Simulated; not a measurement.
**A point defect in WC: B on a C site**

What does a B on a C site cost in WC, and how do its neighbours move? It is set in a cell of 32 host atoms.

Method: DFT PBE, scalar-relativistic, plane waves, PAW.

1 further run of the same task is left out (set aside as unsound or not needed).

**1. Starting point**

The structure is hexagonal, space group P-6m2 (No. 187). Conventional cell: a = 2.922 Å, b = 2.922 Å, c = 2.847 Å, α = 90.00°, β = 90.00°, γ = 120.00°. W (site symmetry -6m2) is surrounded by 6 C at 2.21 Å. C (site symmetry -6m2) is surrounded by 6 W at 2.21 Å.

Coordinates:

```
CELL_PARAMETERS angstrom
2.92173 0.00000 0.00000
-1.46087 2.53030 0.00000
0.00000 0.00000 2.84713
ATOMIC_POSITIONS crystal
W 0.00000 0.00000 0.00000
C 0.66667 0.33333 0.50000
```

It goes back to an entry of the Materials Project.

It is the result of an earlier relaxation at this level (volume 10.52 Å³/atom; gap on the mesh: none (metal)).

The perfect supercell (rows 1 -1 2; 1 -1 -2; 1 3 0 in vectors of this cell) comes from an earlier run at this level (32 atoms, E(σ→0) -170176.9368 eV, gap none (metal)).

**2. The defect cell**

The atom at (0.333, 0.083, 0.250) of the supercell is replaced. The other atoms start on their ideal sites. Its neighbours are 6 W at 2.21 Å.

**3. Relaxing the defect**

Input file input.yaml:

```yaml
crystal:
  lattice:
    - [4.3826022393, -2.5302965827, 5.6942504921]
    - [4.3826022393, -2.5302965827, -5.6942504921]
    - [-1.460867413, 7.5908897479, 0.0]
  atoms:
    - { symbol: W, position: [0.875, 0.875, 0.25] }
    - { symbol: W, position: [0.125, 0.625, 0.25] }
    - { symbol: W, position: [0.375, 0.375, 0.25] }
    - { symbol: W, position: [0.625, 0.125, 0.25] }
    - { symbol: W, position: [0.0, 0.5, 0.5] }
    - { symbol: W, position: [0.25, 0.25, 0.5] }
    - { symbol: W, position: [0.5, 0.0, 0.5] }
    - { symbol: W, position: [0.875, 0.375, 0.75] }
    - { symbol: W, position: [0.125, 0.125, 0.75] }
    - { symbol: W, position: [0.375, 0.875, 0.75] }
    - { symbol: W, position: [0.0, 1.0, 0.0] }
    - { symbol: W, position: [0.75, 0.75, 0.5] }
    - { symbol: W, position: [0.625, 0.625, 0.75] }
    - { symbol: W, position: [0.25, 0.75, 0.0] }
    - { symbol: W, position: [0.5, 0.5, 0.0] }
    - { symbol: W, position: [0.75, 0.25, 0.0] }
    - { symbol: B, position: [0.3333333333, 0.0833333333, 0.25] }
    - { symbol: C, position: [0.5833333333, 0.8333333333, 0.25] }
    - { symbol: C, position: [0.8333333333, 0.5833333333, 0.25] }
    - { symbol: C, position: [0.0833333333, 0.3333333333, 0.25] }
    - { symbol: C, position: [0.4583333333, 0.7083333333, 0.5] }
    - { symbol: C, position: [0.7083333333, 0.4583333333, 0.5] }
    - { symbol: C, position: [0.9583333333, 0.2083333333, 0.5] }
    - { symbol: C, position: [0.3333333333, 0.5833333333, 0.75] }
    - { symbol: C, position: [0.5833333333, 0.3333333333, 0.75] }
    - { symbol: C, position: [0.8333333333, 0.0833333333, 0.75] }
    - { symbol: C, position: [0.4583333333, 0.2083333333, 0.0] }
    - { symbol: C, position: [0.2083333333, 0.9583333333, 0.5] }
    - { symbol: C, position: [0.0833333333, 0.8333333333, 0.75] }
    - { symbol: C, position: [0.7083333333, 0.9583333333, 0.0] }
    - { symbol: C, position: [0.9583333333, 0.7083333333, 0.0] }
    - { symbol: C, position: [0.2083333333, 0.4583333333, 0.0] }
basis:
  ecutwfc: 420
  xc_grid: 2
kpoints:
  mp_grid: { grid: [5, 5, 5], shift: [0.0, 0.0, 0.0] }
hamiltonian:
  xc: pbe
scf:
  occupations: { method: gaussian, width: 0.1 }
output:
  forces: true
  stress: false
  eigenvalues: true
  write_density: true
  write_potential: true
  elf: true
  volumetric_format: npy
relax:
  adjacent_minimum: "off"
  f_tol: 0.025
  max_steps: 45
```

Run with:

```sh
$ dft run input.yaml --threads 4 --pin off --max-ram 10240MiB --backend cpu --events-out ev --progress --plain --runs-dir out
```

The program printed (excerpt; [...] marks lines left out):

```text
Warning: RAYON_NUM_THREADS=4 ignored (pool sized by the plan → 4); use --threads N
[...]
Pseudopotentials: kind: paw
Pseudopotential: W, paw, valence charge 14, recommended cutoff 420 eV (normal), W.paw
Pseudopotential: B, paw, valence charge 3, recommended cutoff 420 eV (normal), B.paw
Pseudopotential: C, paw, valence charge 4, recommended cutoff 420 eV (normal), C.paw
Functional definition: PBE
[...]
Crystal: 32 atoms, lattice volume = 336.774 Å³
Basis set: ecut = 420 eV, 6553 PW (Γ), exchange–correlation on 108×108×108 points (8 copies of the dense FFT grid, shifted against one another)
Bands: 176, of which v1, the nominal top of the filled ones, is band 144 counted from 1 (143 counted from 0)
Symmetry: 4 space group operations
Space group: Fmm2 (ITA 42), of the structure as read, at distance tolerance 7.0e-5 Å
k-points: 27 of 125 (time reversal used)
[...]
SCF iter   1: F=—  HF=-170081.262043 eV  |F-HF|=—  |Δ(HF+E_count)|=         —  Δρ=7.70e-3  dr2=1.67e-1  ethr=1.77e-3  ⟨swp⟩=5.6  Hψ=17563  notcnv=0  defer=234
[...]
relax step   1: F+E_penalty+E_count = -170081.28729529 eV  Δ(F+E_penalty+E_count) = +0.000e0 eV  max|allowed force component| = 4.484e-1 eV/Å  Δτ_max = 0.0000 Å  (6 SCF iters, dr2 threshold 1.56e-5 eV, accepted)
[...]
relax step   3: F+E_penalty+E_count = -170081.31496564 eV  Δ(F+E_penalty+E_count) = -1.763e-2 eV  max|allowed force component| = 3.342e-2 eV/Å  Δτ_max = 0.0122 Å  (5 SCF iters, dr2 threshold 6.75e-6 eV, accepted)
[...]
relax step   4: F+E_penalty+E_count = -170081.31515009 eV  Δ(F+E_penalty+E_count) = -1.845e-4 eV  max|allowed force component| = 7.001e-3 eV/Å  Δτ_max = 0.0012 Å  (4 SCF iters, accepted)
SCF converged after 4 iterations
Free energy (F): -170081.315150 eV
[...]
E sigma→0 (E₀):  -170081.300386 eV
Entropy (-TS):   -0.029528 eV (-0.923 meV/atom)
Fermi energy:    20.103394 eV
[...]
--- Forces (eV/Å), atoms counted from 1 ---
  atom   1  W      0.00121478    -0.00070135    -0.00019567
  atom   2  W      0.00121478    -0.00070135     0.00019567
  atom   3  W      0.00272193    -0.00157151    -0.00338640
  atom   4  W      0.00272193    -0.00157151     0.00338640
  atom   5  W      0.00316670     0.00028557    -0.00343129
  atom   6  W      0.00106265     0.00240175    -0.00095468
  atom   7  W      0.00106265     0.00240175     0.00095468
  atom   8  W     -0.00143691     0.00085560     0.00347210
[...]
--- Band table (eV; the first three rows and the last of 27) ---
```

**4. More of the same log: B on a C site (f), charge +0, atoms relaxed at the host's cell**

The log, continued (excerpt; [...] marks lines left out):

```text
[...]
--- Relaxed structure (4 steps of the walk, 4 accepted, 0 SCFs on fresh bases) ---
  F+E_penalty+E_count = -170081.31515009 eV   max|allowed force component| = 7.001e-3 eV/Å
  atoms:
    - { symbol: W, position: [0.875294955483659, 0.8749926364202029, 0.24999999999999994] }
    - { symbol: W, position: [0.12499263642020292, 0.6252949554836591, 0.25] }
    - { symbol: W, position: [0.3754328854842308, 0.37691661946561705, 0.25] }
    - { symbol: W, position: [0.626916619465617, 0.12543288548423087, 0.25000000000000006] }
    - { symbol: W, position: [-9.066982096939125e-5, 0.5002893816384414, 0.4996416107559263] }
    - { symbol: W, position: [0.24957815526428315, 0.25098278666400103, 0.5018438843383981] }
    - { symbol: W, position: [0.5009827866640011, -0.00042184473571688086, 0.5018438843383981] }
[...]
    - { symbol: C, position: [0.4580933945108412, 0.7082376824151944, 0.5005241278843596] }
    - { symbol: C, position: [0.7084434551310808, 0.45844345513108054, 0.4995840627521396] }
    - { symbol: C, position: [0.9582376824151944, 0.2080933945108412, 0.5005241278843596] }
    - { symbol: C, position: [0.33388903048567, 0.58388903048567, 0.75] }
    - { symbol: C, position: [0.5828007954934087, 0.3328007954934086, 0.7499018578213374] }
    - { symbol: C, position: [0.8338890304856701, 0.08388903048567009, 0.75] }
    - { symbol: C, position: [0.45885939237894113, 0.20885939237894116, 0.000415937247860404] }
    - { symbol: C, position: [0.2087282454136548, 0.958728245413655, 0.500523128756672] }
    - { symbol: C, position: [0.0828989376720713, 0.8328989376720712, 0.7500981421786627] }
    - { symbol: C, position: [0.7077135545308346, 0.9575692666264817, -0.0005241278843596264] }
    - { symbol: C, position: [0.9582051166569827, 0.7082051166569827, -0.0005231287566721532] }
    - { symbol: C, position: [0.20756926662648162, 0.45771355453083457, -0.0005241278843595432] }
```

Run time: 5.7 min. Hardware: 4 threads of Intel Xeon at 2.50GHz (Skylake/Cascade Lake), shared host; peak memory 2.2 GiB.

Step by step:

```
step  energy from step 1 (eV/cell)  largest force component (eV/Å)
   1                        0.0000                          0.4484
   2                       -0.0100                          0.3288
   3                       -0.0277                          0.0334
   4                       -0.0279                          0.0070
```

Step 1 is the start.

The largest move, 0.01 Å, is shared by several atoms, W7 among them.

The maps below use the cell's axes, with the origin moved to put the defect at the centre.

Density in a lattice plane of the grid's cell (edges 7.62 and 7.62 Å, at 0.506 of the third edge), which holds W and B and C.

Ten even steps from ' ' (0.12 e/Å³) to '@' (5.40 e/Å³):
```
::::..    ..==++==..                        ..::
....        ....        ..::::..              ..
            ......    ..++%%%%++..              
          ..::::......--%%%%%%##::              
        ..::----::....--%%@@@@**..              
        ..::::::..    ..==++==..                
          ......        ......      ....::..    
                          ..      ..==%%%%++..  
                      ........    --%%%%%%%%::  
                      ..    ..  ..--%%@@@@**..  
                      ..  ....    ..==++==::    
....::..                            ......      
++####++..                          ......    ..
@@%%%%##::                        ..::::......--
%%@@@@**..                      ..::----::....--
==++==::                        ..::::::..    ..
....        ....::..              ......        
......    ..++%%%%++..                          
::::......--@@%%%%##::                        ..
----::....--%%@@@@**..                      ..::
```
Columns run along the first of these edges and rows up along the second, over one cell in 24 and 20 even steps from the bottom left corner. Atoms in the plane (fractional): W at (0.05, 0.29), W at (0.30, 0.04), W at (0.55, 0.79), W at (0.81, 0.54), B at (0.51, 0.49), C at (0.76, 0.24), C at (0.01, 0.99), C at (0.26, 0.74).

ELF in the same plane.

Values, 12 rows by 12 columns:
```
0.70 0.68 0.20 0.30 0.31 0.29 0.21 0.25 0.35 0.52 0.23 0.60
0.43 0.26 0.47 0.75 0.77 0.29 0.69 0.55 0.37 0.16 0.06 0.19
0.53 0.37 0.73 0.10 0.73 0.29 0.65 0.56 0.28 0.22 0.13 0.35
0.52 0.23 0.61 0.72 0.69 0.21 0.30 0.31 0.33 0.19 0.19 0.35
0.16 0.06 0.18 0.41 0.27 0.53 0.67 0.75 0.34 0.69 0.56 0.41
0.21 0.12 0.35 0.50 0.44 0.67 0.02 0.53 0.33 0.65 0.52 0.34
0.20 0.21 0.37 0.50 0.29 0.55 0.53 0.66 0.24 0.28 0.31 0.29
0.73 0.58 0.38 0.15 0.06 0.23 0.51 0.32 0.46 0.77 0.78 0.28
0.66 0.52 0.32 0.21 0.12 0.35 0.52 0.35 0.75 0.09 0.69 0.30
0.31 0.32 0.29 0.21 0.22 0.37 0.51 0.23 0.61 0.69 0.67 0.20
0.75 0.77 0.29 0.70 0.56 0.38 0.16 0.06 0.18 0.42 0.26 0.46
0.05 0.70 0.31 0.64 0.55 0.31 0.21 0.12 0.35 0.53 0.37 0.74
```
Columns run along the first of these edges and rows up along the second, over one cell in 12 and 12 even steps from the bottom left corner. Atoms in the plane (fractional): W at (0.05, 0.29), W at (0.30, 0.04), W at (0.55, 0.79), W at (0.81, 0.54), B at (0.51, 0.49), C at (0.76, 0.24), C at (0.01, 0.99), C at (0.26, 0.74).

Both are smooth fields of the valence electrons: close to the nuclei they are not physical.

Maxima of ELF outside the ion cores: 0.82 beside C, off the lines to its neighbours, 0.7 Å from C; 0.81 on the C–W line, 0.7 Å from C; 0.81 in the shell around C, 0.7 Å from C.

**5. Energies of the defect**

| charge | E(defect cell) - E(host) (eV) | formation energy (eV) | moment over the host's (μB) | largest move (Å) | neighbours |
| --- | --- | --- | --- | --- | --- |
| 0 | 95.636 | 0.61 | 0.00 | 0.02 | 6 W at 2.22 Å |

Atoms are taken from and returned to the elements' standard states: C -250.944 eV, B -155.914 eV an atom at this level.

**6. Results**

```
                                                  quantity          value
                                 formation energy, neutral        0.61 eV
nearest atoms after relaxation, one image of each, neutral  6 W at 2.22 Å
```

The neutral defect costs 0.61 eV against the elements. Spin polarisation was off in the neutral run, so a moment could not show there. With 32 host sites the defect feels its images, so energies are good to tenths of an eV at best. A distortion of lower symmetry was not tried. The runs treat W without spin-orbit coupling.
